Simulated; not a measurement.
The system is EuCd2Sb2.

```
Eu Sb Cd
1.0
     4.74392    0.00000    0.00000
    -2.37196    4.10836    0.00000
     0.00000    0.00000    7.70452
Eu Sb Cd
1 2 2
Direct
  0.00000 0.00000 0.00000
  0.33333 0.66667 0.24559
  0.66667 0.33333 0.75441
  0.33333 0.66667 0.63470
  0.66667 0.33333 0.36530
```

The cell is a database's computed one.

| Quantity | Value |
| --- | --- |
| Program | unnamed code |
| Task | relaxation of cell and atoms |
| Functional | PBE |
| Dispersion | D3(BJ) |
| Potentials or basis | built-in PAW |
| Cutoff | 420 eV (not typed: the program's choice for these potentials) |
| k mesh | 5 × 5 × 3 |
| Occupations | fermi-dirac, width 0.05 eV |
| Spin | collinear spin, ferromagnetic start |
| Starting moments | [7.0, 0.0, 0.0, 0.0, 0.0] μB |

At the start: volume 30.03 Å³/atom.

Q: Where does the relaxation end?

A: It ends after 5 steps and the volume is 28.75 Å³/atom (-4.3 %); space group P-3m1 (No. 164, to 0.05 Å); moment 6.94 μB per cell.

The path:
```csv
step,energy change (eV),largest force (eV/Å),volume (Å³)
1,0.0000,0.1210,150.16
2,-0.0489,0.0485,143.23
3,-0.0509,0.0301,143.61
4,-0.0511,0.0098,143.77
5,-0.0488,0.0096,143.77
```

Final structure:
```
Eu Sb Cd
1.0
     4.72822    0.00000    0.00000
    -2.36411    4.09476    0.00000
     0.00000    0.00000    7.42600
Eu Sb Cd
1 2 2
Direct
  0.00000 0.00000 0.00000
  0.33333 0.66667 0.23829
  0.66667 0.33333 0.76171
  0.33333 0.66667 0.63704
  0.66667 0.33333 0.36296
```

Caveat: the plane-wave basis is chosen anew once the cell has moved, so the energies of steps on either side of that aren't comparable; a cell with one magnetic atom can't hold antiferromagnetic order, which such compounds often take; without U or exact exchange the f levels are misplaced, which can close gaps and shift moments and volumes; pairwise dispersion overbinds metals, which lowers pressure and volume.

Run time: the PBE+D3(BJ) cell relaxation behind this (5 atoms in its input) took 48 s on 2 threads of Arm Neoverse V1, with a peak memory of 0.58 GiB. The command was `dft run input.yaml --threads 2 --pin off --max-ram 5632MiB --backend cpu --events-out ev --progress --plain --runs-dir out`. The host was shared with other jobs. The program was a development build.
